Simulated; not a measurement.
# BAs: a single-point run

Aim: a sound single-point run of BAs. The structure is shown as the input types it.

Computed with an electronic-structure code (DFT, LDA, PAW with the program's default frozen-core files, scalar-relativistic, unless a step's input says otherwise).

## 1. Starting point

The structure is cubic, space group F-43m (No. 216). The conventional cell has a = 2.550 Å, b = 2.550 Å, c = 2.550 Å, α = 90.00°, β = 90.00°, γ = 90.00°. Around B (site symmetry -43m) lie 4 As at 1.10 Å. Around As (site symmetry -43m) lie 4 B at 1.10 Å.

Coordinates:

```
B As
1.0
     0.00000    1.27512    1.27512
     1.27512    0.00000    1.27512
     1.27512    1.27512    0.00000
B As
1 1
Direct
  0.75000 0.75000 0.75000
  0.00000 0.00000 0.00000
```

## 2. Input and run

input.yaml reads:

```yaml
crystal:
  lattice:
    - [0.0, 1.27511919, 1.27511919]
    - [1.27511919, 0.0, 1.27511919]
    - [1.27511919, 1.27511919, 0.0]
  atoms:
    - { symbol: B, position: [0.75, 0.75, 0.75] }
    - { symbol: As, position: [0.0, 0.0, 0.0] }
kpoints:
  mp_grid: { grid: [6, 6, 6] }
scf:
  occupations: { method: fermi_dirac, width: 0.01 }
  max_iter: 50
hamiltonian:
  xc: lda
  pseudopotentials: { kind: paw }
output:
  forces: true
  stress: true
  eigenvalues: true
  efg: { contact_densities: true }
```

On the command line:

```sh
dft run input.yaml --threads 1 --pin off --max-ram 2048MiB --backend cpu --events-out ev --progress --plain --runs-dir out
```

**Question.** How will this run end, and is anything wrong with its input?

This run ends as converged. It gives a pressure of 9255 GPa, which is large; a structure far from rest gives such values too, whatever the setting.

The structure is shrunk by the factor 0.529 between bohr and ångström. The shortest distance in the input is 1.10 Å, between atoms 1 (B) and 2 (As).

Remedy: remove the wrong conversion.

Of two timed runs behind this (inputs of 2 atoms), the shorter took 1.8 s of wall time and the longer 1.9 s, on one thread of Arm Neoverse V1. The hosts were shared with other jobs. The program was a development build.
